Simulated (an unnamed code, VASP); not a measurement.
This is a calculation of AlNi3 for the unnamed code.

Contents of input.yaml:

```yaml
crystal:
  lattice:
    - [3.4511354705, 0.0, 0.0]
    - [0.0, 3.4511354705, 0.0]
    - [0.0, 0.0, 3.4511354705]
  atoms:
    - { symbol: Ni, position: [0.5, 0.5, 0.0], spin: 1.0 }
    - { symbol: Ni, position: [0.5, 0.0, 0.5], spin: 1.0 }
    - { symbol: Ni, position: [0.0, 0.5, 0.5], spin: 1.0 }
    - { symbol: Al, position: [0.0, 0.0, 0.0] }
hamiltonian:
  xc: pbesol
  pseudopotentials: { kind: paw }
magnetization:
  spin_polarized: true
kpoints:
  mp_grid: { grid: [8, 8, 8] }
scf:
  occupations: { method: fermi_dirac, width: 0.05 }
output:
  forces: true
  stress: true
  eigenvalues: true
```

Potentials or basis: unnamed-code PAW.

Command:

```sh
$ dft run input.yaml --threads 1 --pin off --max-ram 3584MiB --backend cpu --events-out ev --progress --plain --runs-dir out
```

Task: Set up the same calculation for VASP 6.6.1. Potentials there: VASP PAW PBE potentials, release 64 (Ni, Al).

Result: As run (the cutoff follows the program's own potentials):

File INCAR:

```
ALGO = Fast ; EDIFF = 1E-6
ENCUT = 520 ; GGA = PS
ISIF = 2 ; ISMEAR = -1
ISPIN = 2 ; LASPH = True
LCHARG = False ; LMAXMIX = 4
LORBIT = 11 ; LREAL = False
LWAVE = False ; MAGMOM = 1 1 1 0
NBANDS = 28 ; NELM = 150
PREC = Accurate ; SIGMA = 0.05
```

Contents of KPOINTS:

```
k-points
0
Gamma
  8 8 8
```

The input POSCAR:

```
AlNi3
1.0
    3.4511354705      0.0000000000      0.0000000000
    0.0000000000      3.4511354705      0.0000000000
    0.0000000000      0.0000000000      3.4511354705
Ni Al
3 1
Direct
    0.5000000000      0.5000000000      0.0000000000
    0.5000000000      0.0000000000      0.5000000000
    0.0000000000      0.5000000000      0.5000000000
    0.0000000000      0.0000000000      0.0000000000
```

Potentials or basis: VASP PAW PBE potentials, release 64 (Ni, Al).

Run with:

```console
$ cat potpaw_PBE.64/Ni/POTCAR potpaw_PBE.64/Al/POTCAR > POTCAR
$ mpirun -np 1 vasp_std > vasp.out
```

Both were run:

|  | VASP | unnamed code | unnamed code less VASP |
| --- | --- | --- | --- |
| gap on the k mesh at the Fermi level (eV) | none | none | - |
| pressure (GPa) | 13.6 | 13.6 | +0.05 |
| net moment per atom (μB) | 0.13 | 0.14 | +0.008 |
| size of the moment on the site where the two differ most (μB) | 0.19 | 0.21 | +0.022 |

Site moments also hang on the region over which each program counts them. A gap of «none» marks a metal or a gap that the smearing closes. With one functional, cell and mesh, what is left measures potentials, basis and numerics. The two sets of potentials don't hold the same shells in valence.

Caveats: the PAW data sets were made with another functional, which shifts forces and pressure a little (VASP); the PAW data sets come from PBE, with cores solved anew for the run's functional, which leaves a small shift of forces and pressure (unnamed code).

Cost of the runs:

- unnamed code: 17 s of wall time on 2 threads of an Intel Xeon at 2.5 GHz (Skylake/Cascade Lake), started by `dft run input.yaml --threads 2 --pin off --max-ram 5632MiB --backend cpu --events-out ev --progress --plain --runs-dir out`.

Each time is that of a single run on a shared host, so it is rough. A run may also have computed things that aren't shown. The unnamed code was a development build. These times show the scale of the cost.
